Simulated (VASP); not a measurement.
The system is ScPt.

```
Sc Pt
1.0
     3.28943    0.00000    0.00000
     0.00000    3.28943    0.00000
     0.00000    0.00000    3.28943
Sc Pt
1 1
Direct
  0.50000 0.50000 0.50000
  0.00000 0.00000 0.00000
```

The cell comes from a database or a generator and needn't be the stable form of this composition.

| Property | Result |
| --- | --- |
| Program | VASP 6.6.1 |
| Task | relaxation of cell and atoms |
| Functional | PBEsol |
| Potentials or basis | VASP PAW PBE potentials, release 64 (Sc_sv, Pt) |
| Cutoff | 580 eV |
| k mesh | 12 × 12 × 12 |
| Occupations | gaussian, width 0.1 eV |
| Spin | no spin polarisation |

At the start: pressure -3.5 GPa; volume 17.80 Å³/atom.

Task: How do energy, volume and symmetry change on relaxing?

Result: Over 3 steps the energy falls by 4.8 meV/atom and the volume is 17.37 Å³/atom (-2.4 %); space group Pm-3m (No. 221, to 0.05 Å).

Step by step:
| step | energy change (eV) | largest force (eV/Å) | pressure (GPa) | volume (Å³) |
| --- | --- | --- | --- | --- |
| 1 | 0.0000 | 0.0000 | -3.52 | 35.59 |
| 2 | 0.0083 | 0.0000 | 5.34 | 33.62 |
| 3 | -0.0097 | 0.0000 | -0.03 | 34.74 |

Final structure:
```
CELL_PARAMETERS angstrom
3.26290 0.00000 0.00000
0.00000 3.26290 0.00000
0.00000 0.00000 3.26290
ATOMIC_POSITIONS crystal
Sc 0.50000 0.50000 0.50000
Pt 0.00000 0.00000 0.00000
```

Caveat: the PAW data sets were made with another functional, which shifts forces and pressure a little.

Cost: the PBEsol cell relaxation behind this (2 atoms in its input) took 65 s of wall time on one MPI rank of Intel Xeon 6975P-C (Granite Rapids). The command was `mpirun -np 1 vasp_std > vasp.out`. The host was shared with other jobs, which can slow a run.
